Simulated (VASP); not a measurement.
**Cd2TeS under changes of volume**

One of the cells (31.680 Å³/atom); the others are scaled copies at fixed shape and fractional positions:

```
CELL_PARAMETERS angstrom
4.47164 0.00000 0.00000
-2.23582 3.87255 0.00000
0.00000 0.00000 7.31778
ATOMIC_POSITIONS crystal
Te 0.00000 0.00000 0.63004
Cd 0.00000 0.00000 0.02425
Cd 0.66667 0.33333 0.47354
S 0.66667 0.33333 0.12016
```

The cell comes from a database or a generator and needn't be the stable form of this composition.

| Property | Result |
| --- | --- |
| Program | VASP 6.6.1 |
| Functional | PBEsol |
| Potentials or basis | VASP PAW PBE potentials, release 64 (Te, Cd, S) |
| Cutoff | 520 eV |
| k mesh | 7 × 7 × 4 |
| Occupations | fermi-dirac, width 0.05 eV |
| Spin | no spin polarisation |

```tsv
volume (Å³/atom)	energy over the lowest point (meV/atom)	pressure (GPa)	largest force (eV/Å)
29.195	0.00	0.3	0.043
29.816	?	?	?
30.437	5.12	-1.6	0.038
31.680	23.53	-3.1	0.100
32.301	36.80	-3.7	0.127
32.922	52.36	-4.3	0.152
```

**Question.** What does the run at 29.816 Å³/atom give?

**Answer.** Energy over the lowest point 0.69 meV/atom; pressure -0.7 GPa; largest force 0.030 eV/Å.

Worked out: A Birch-Murnaghan fit of order 3 (a polynomial in V^(-2/3)) to the other rows has its minimum at 29.40 Å³/atom with B0 = V·E''(V) = 49 GPa and B' = 4.7 at fixed shape and positions, which overstates the stiffness. It gives 0.69 meV/atom at 29.816 Å³/atom, against the run's 0.69, and -dE/dV = -0.7 GPa, against -0.7.

Energies are extrapolated to zero smearing.

Caveats: the PAW data sets were made with another functional, which shifts forces and pressure a little.

Timing: 6 timed runs behind this (PBEsol equation of state; inputs of 4 atoms) needed 52 to 80 s of wall time each (median 71 s), on one MPI rank of Intel Xeon 6975P-C (Granite Rapids). Launch command: `mpirun -np 1 vasp_std > vasp.out`. The hosts were shared with other jobs.
